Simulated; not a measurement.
**KYS2: LAPW beside PAW**

Aim: solve KYS2 at one geometry with all-electron LAPW, PAW with frozen cores and datasets made for this crystal, and see where they agree.

Program: an electronic-structure code. Level of theory: DFT r²SCAN, scalar-relativistic. These are calculated values, not measurements.

### 1 The system as given

It takes space group R-3m (No. 166, trigonal). Conventional cell: a = 4.045 Å, b = 4.045 Å, c = 21.941 Å, α = 90.00°, β = 90.00°, γ = 120.00°. K (site symmetry -3m) is surrounded by 6 S at 3.19 Å. Y (site symmetry -3m) has 6 S at 2.77 Å as nearest neighbours. S (site symmetry 3m) is surrounded by 3 Y at 2.77 Å and 3 K at 3.19 Å.

As a file:

```cif
data_structure
_symmetry_space_group_name_H-M 'R-3m:H'
_symmetry_Int_Tables_number 166
_cell_length_a 4.0447
_cell_length_b 4.0447
_cell_length_c 21.9405
_cell_angle_alpha 90.000
_cell_angle_beta 90.000
_cell_angle_gamma 120.000
_cell_volume 310.85
loop_
_atom_site_label
_atom_site_type_symbol
_atom_site_symmetry_multiplicity
_atom_site_Wyckoff_symbol
_atom_site_fract_x
_atom_site_fract_y
_atom_site_fract_z
_atom_site_occupancy
K1 K 3 b 0.66667 0.33333 0.83333 1
Y1 Y 3 a 0.00000 0.00000 0.00000 1
S1 S 6 c 0.00000 0.00000 0.73423 1
```

The file gives the conventional cell by its symmetry; the runs use the cell typed in the input.

The cell is one relaxed in the Materials Project, used as it stands.

Atoms are numbered in the order of the input: K1, Y2, S3, S4.

### 2 All-electron LAPW

input.yaml

```yaml
crystal:
  lattice:
    - [2.0223385348, 1.1675976975, 7.31350573]
    - [-2.0223385348, 1.1675976975, 7.31350573]
    - [0.0, -2.3351953949, 7.31350573]
  atoms:
    - { symbol: K, position: [0.5, 0.5, 0.5] }
    - { symbol: "Y", position: [0.0, 0.0, 0.0] }
    - { symbol: S, position: [0.73422675, 0.73422675, 0.73422675] }
    - { symbol: S, position: [0.26577325, 0.26577325, 0.26577325] }
kpoints:
  mp_grid: { grid: [9, 9, 9] }
  band_path:
    path:
      - [0.0, 0.0, 0.0]
      - [0.5, 0.5, 0.5]
      - [0.8163413533, 0.1836586467, 0.5]
      - [0.5, -0.1836586467, 0.1836586467]
      - [0.5, 0.0, 0.0]
      - [0.0, 0.0, 0.0]
      - [0.3418293233, -0.3418293233, 0.0]
      - [0.6581706767, 0.0, 0.3418293233]
      - [0.5, 0.0, 0.5]
    npoints: 14
scf:
  occupations: { method: fermi_dirac, width: 0.01 }
hamiltonian:
  xc: r2scan
  pseudopotentials: { kind: all_electron, lapw: { basis_error: 0.001 } }
output:
  forces: true
  stress: true
  eigenvalues: true
  fatbands: true
  populations: true
  dos: { projected: true, de: 0.2, e_range: [-14, 8] }
```

Command:

```console
> dft run input.yaml --threads 1 --pin off --max-ram 4096MiB --backend cpu --events-out ev --progress --plain --runs-dir out
```

### 3 PAW with frozen cores

input.yaml, as its differences from that of step 2:

```diff
@@ -28,3 +28,3 @@
   xc: r2scan
-  pseudopotentials: { kind: all_electron, lapw: { basis_error: 0.001 } }
+  pseudopotentials: { kind: paw }
 output:
@@ -33,4 +33,9 @@
   eigenvalues: true
-  fatbands: true
+  efg: { contact_densities: true }
   populations: true
+  bader: true
   dos: { projected: true, de: 0.2, e_range: [-14, 8] }
+  write_density: true
+  write_potential: true
+  elf: true
+  volumetric_format: npy
```

### 4 Datasets made for this crystal

input.yaml, as its differences from that of step 3:

```diff
@@ -23,3 +23,3 @@
       - [0.5, 0.0, 0.5]
-    npoints: 14
+    npoints: 8
 scf:
@@ -28,3 +28,3 @@
   xc: r2scan
-  pseudopotentials: { kind: paw }
+  pseudopotentials: { kind: all_electron, datasets: crystal }
 output:
@@ -34,8 +34 @@
   efg: { contact_densities: true }
-  populations: true
-  bader: true
-  dos: { projected: true, de: 0.2, e_range: [-14, 8] }
-  write_density: true
-  write_potential: true
-  elf: true
-  volumetric_format: npy
```

(Steps that only read results are left out.)

What does the calculation give? Wanted: pressure; gap; largest force; Bader charges; highest ELF.

As calculated:

```
           quantity                                               value
           pressure   LAPW -0.03, PAW -0.02, crystal datasets -0.03 GPa
         gap (LAPW)                       2.75 eV, indirect from Γ to F
      largest force  LAPW 0.011, PAW 0.010, crystal datasets 0.011 eV/Å
Bader charges (PAW)                      K1 +0.81, Y2 +2.05, S3 -1.43 e
  highest ELF (PAW)                                 0.89, 0.85 Å from S
```

The pressure is within half a GPa of zero, so the volume is close to equilibrium at this level. A gap opens: 2.75 eV, indirect from Γ to F. It is the Kohn-Sham gap of a semilocal functional, which mostly lies below the gap found in experiment. S 3p states make 94 % of the projected weight in the top eV of the valence band. The projection holds only the free atom's occupied shells (K 4s, Y 5s, Y 4d, S 3s, S 3p in this range). The field gradient at Y2, the largest by crystal datasets, is 2.12 by PAW and 2.09 by crystal datasets (10²¹ V/m²), within 5 %. Spin–orbit coupling is left out, which moves gradients at and beside heavy atoms by some per cent and at worst by a factor of two. PAW lies less than 0.01 GPa from LAPW in pressure and less than 0.01 eV in the gap. LAPW took about 1.7 times as long as PAW (96 s against 56 s, on a shared host and with the outputs that each input asks for).

Hardware used for the timed runs behind this: one thread of Arm Neoverse V2. The machines were shared, and the program was a development build.
